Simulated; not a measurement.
**SrHgGeSe₄ — ⁸⁷Sr NMR of the central transition**

Cell: a measured structure from the Crystallography Open Database (COD), its atoms then relaxed with PBE in this cell.

```cif
data_SrHgGeSe4
_symmetry_space_group_name_H-M 'Ama2'
_symmetry_Int_Tables_number 40
_cell_length_a 10.8375
_cell_length_b 10.7456
_cell_length_c 6.6377
_cell_angle_alpha 90.000
_cell_angle_beta 90.000
_cell_angle_gamma 90.000
loop_
_atom_site_label
_atom_site_type_symbol
_atom_site_symmetry_multiplicity
_atom_site_Wyckoff_symbol
_atom_site_fract_x
_atom_site_fract_y
_atom_site_fract_z
Sr Sr 4 a 0.0000 0.0000 0.2561
Ge Ge 4 b 0.2500 0.2186 0.7382
Hg Hg 4 b 0.2500 0.8364 0.6918
Se7 Se 8 c 0.0731 0.7295 0.4533
Se11 Se 4 b 0.2500 0.4144 0.5586
Se13 Se 4 b 0.2500 0.0662 0.4839
```

One atom of each set is listed; the run and its k-mesh use a cell of 14 atoms with edges of 10.84, 6.32, 6.32 Å.

Computed with an electronic-structure code: DFT, PBE, plane waves and PAW, scalar-relativistic, 420 eV cutoff, Γ-centred 3×5×5 k-points, Fermi–Dirac smearing 0.02 eV.

⁸⁷Sr has I = 9/2 and Q = 305.0 mb (Pyykkö 2018); at 35.2 T its Larmor frequency is ν₀ = 65.2 MHz. Only the quadrupole interaction is simulated: positions count from each site's isotropic chemical shift, and shift anisotropy, dipolar and J coupling are left out.

Question: Simulate the second-order pattern (static powder, Gaussian broadening 3 kHz) of site Sr (8 Se at 3.15–3.28 Å).

Answer: The calculation gives C_Q = 23.9 MHz and η = 1.00, so ν_Q = 0.996 MHz and the centre of gravity lies at -249 ppm (-16.2 kHz).

(offset (kHz), height): (-87.8, 0), (-82.0, 8), (-76.1, 22), (-70.2, 23), (-64.3, 24), (-58.5, 25), (-52.6, 27), (-46.7, 29), (-40.8, 31), (-35.0, 33), (-29.1, 36), (-23.2, 40), (-17.3, 45), (-11.4, 53), (-5.6, 69), (0.3, 100), (6.2, 70), (12.1, 35), (17.9, 25), (23.8, 23), (29.7, 21), (35.6, 19), (41.4, 7), (47.3, 0)

Without spin–orbit coupling (the program notes it for Sr) the gradients can shift by some per cent, and by up to a factor of two, as the program warns.

The relaxation (4 steps) took 9.1 min of wall time (8.8 min of CPU time) and 1.2 GiB at its peak, on 1 thread of Intel Xeon Processor @ 2.50GHz (Skylake/Cascade Lake) (x86_64; 62 cores open to the job, memory cap 3.0 GiB, no GPU), a shared host with a load of 1.0 a core.
